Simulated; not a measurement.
Input file:

```yaml
crystal:
  lattice:
    - [3.8876224214, 0.0, 0.0]
    - [-1.9438112107, 3.3667797772, 0.0]
    - [0.0, 0.0, 25.3694666918]
  atoms:
    - { symbol: P, position: [0.3333333333, 0.6666666667, 0.2956309682] }
    - { symbol: Al, position: [0.6666666667, 0.3333333333, 0.3270941068] }
    - { symbol: P, position: [0.6666666667, 0.3333333333, 0.4213892765] }
    - { symbol: Al, position: [0.3333333333, 0.6666666667, 0.4528524151] }
    - { symbol: P, position: [0.3333333333, 0.6666666667, 0.5471475849] }
    - { symbol: Al, position: [0.6666666667, 0.3333333333, 0.5786107235] }
    - { symbol: P, position: [0.6666666667, 0.3333333333, 0.6729058932] }
    - { symbol: Al, position: [0.3333333333, 0.6666666667, 0.7043690318] }
basis:
  ecutwfc: 420
kpoints:
  mp_grid: { grid: [9, 9, 1] }
hamiltonian:
  xc: pbe
scf:
  occupations: { method: gaussian, width: 0.05 }
  max_iter: 5
output:
  forces: true
  stress: true
  eigenvalues: true
efield:
  axis: 3
  dipole_correction: true
  ramp_width: 0.04
```

Run as
```bash
dft run input.yaml --threads 1 --pin off --max-ram 2560MiB --backend cpu --events-out ev --progress --plain --runs-dir out
```

These are results of DFT PBE, scalar-relativistic, plane waves, PAW, not measurements.

From the run's log, abridged:

```
Pseudopotentials: kind: paw
Pseudopotential: P, paw, valence charge 5, recommended cutoff 420 eV (normal)
Pseudopotential: Al, paw, valence charge 3, recommended cutoff 420 eV (normal)
Functional definition: PBE
Crystal: 8 atoms, lattice volume = 332.055 Å³
Basis set: ecut = 420 eV, 6565 PW (Γ), exchange–correlation on 54×54×360 points (8 copies of the dense FFT grid, shifted against one another)
Bands: 24, of which v1, the nominal top of the filled ones, is band 16 counted from 1 (15 counted from 0)
Symmetry: 6 space group operations
Space group: P3m1 (ITA 156), of the structure as read, at distance tolerance 6.9e-5 Å
k-points: 12 of 81 (time reversal used)
Initial density: superposition of atomic densities (neutral atoms: chi_scale 0, normalization atom), corrected by the library's trained network
Initial wavefunctions: pseudopotential atomic-orbital guess
Functional: x = pbe(κ = 0.804, μ = 0.21951497), c = pbe(β = 0.06672455)
SCF iter   1: F=—  HF=-5174.892593 eV  |F-HF|=—  |Δ(HF+E_count)|=         —  Δρ=2.11e-3  dr2=1.23e-1  ethr=1.77e-3  p=0.211 e·Å  D=1.15e-1 V/Å  ΔV_dip=-2.91 eV  dr2_dipole=7.49e-2  V_vac-E_F(+/−)=3.49/6.40 eV  ⟨swp⟩=9.6  Hψ=2133  notcnv=0  defer=10
efield: sawtooth ramp at fractional position 0.9800 (placed from the atoms, in the widest stretch of the axis that holds none; the zero of the levels goes with the place), width 0.0400; the density the first Hamiltonian is built on has a dipole p = 0.211 e·Å; the dipole correction subtracts the counter field D = 1.15e-1 V/Å, which shifts the + side's vacuum level by -2.91 eV against the − side's; the planar-averaged density in the ramp window peaks in size at 3.3e-5 e/Å³
SCF iter   2: F=—  HF=-5174.886635 eV  |F-HF|=—  |Δ(HF+E_count)|=   5.96e-3  Δρ=8.92e-4  dr2=3.52e-2  ethr=3.83e-4  p=0.209 e·Å  D=1.14e-1 V/Å  ΔV_dip=-2.88 eV  dr2_dipole=1.25e-2  V_vac-E_F(+/−)=3.50/6.38 eV  ⟨swp⟩=2.6  Hψ=464  notcnv=0  defer=24
SCF iter   3: F=—  HF=-5174.886029 eV  |F-HF|=—  |Δ(HF+E_count)|=   6.07e-4  Δρ=1.11e-3  dr2=7.27e-2  ethr=1.10e-4  p=0.209 e·Å  D=1.14e-1 V/Å  ΔV_dip=-2.89 eV  dr2_dipole=6.46e-2  V_vac-E_F(+/−)=3.47/6.36 eV  ⟨swp⟩=10.4  Hψ=2276  notcnv=0  recentre
SCF iter   4: F=—  HF=-5174.885395 eV  |F-HF|=—  |Δ(HF+E_count)|=   6.34e-4  Δρ=4.86e-4  dr2=8.26e-3  ethr=1.10e-4  p=0.207 e·Å  D=1.13e-1 V/Å  ΔV_dip=-2.86 eV  dr2_dipole=5.36e-3  V_vac-E_F(+/−)=3.47/6.34 eV  ⟨swp⟩=6.7  Hψ=1633  notcnv=0
SCF iter   5: F=—  HF=-5174.884896 eV  |F-HF|=—  |Δ(HF+E_count)|=   4.99e-4  Δρ=1.63e-4  dr2=5.63e-4  ethr=2.58e-5  p=0.206 e·Å  D=1.12e-1 V/Å  ΔV_dip=-2.85 eV  dr2_dipole=1.23e-5  V_vac-E_F(+/−)=3.46/6.31 eV  ⟨swp⟩=7.3  Hψ=1731  notcnv=0
Error: did not converge after 5 iterations: dr2 = 5.63e-4 (threshold 1.00e-7), under the density mixer `msr1`, which `scf.mixing.algorithm: auto` chose by the deck's other keys (type `scf.mixing.algorithm: msr1` to keep it); raise `scf.max_iter`, which need not help a stalled SCF, or adjust the mixing (`scf.mixing`) or, under a smearing, its width (`scf.occupations.width`, in either direction: another width is another result); this SCF holds its density and magnetisation to the symmetry operations that it keeps, and cannot end on a state that breaks one of them: if the state sought breaks one, re-run with `crystal.symmetry.detect: false`, without `crystal.symmetry.time_reversal: true`, on a  ...
```

The calculation stopped without meeting its thresholds.

It took 9.5 s on 1 thread of Intel(R) Xeon(R) Processor @ 2.70GHz (shared host), peak memory 0.43 GiB.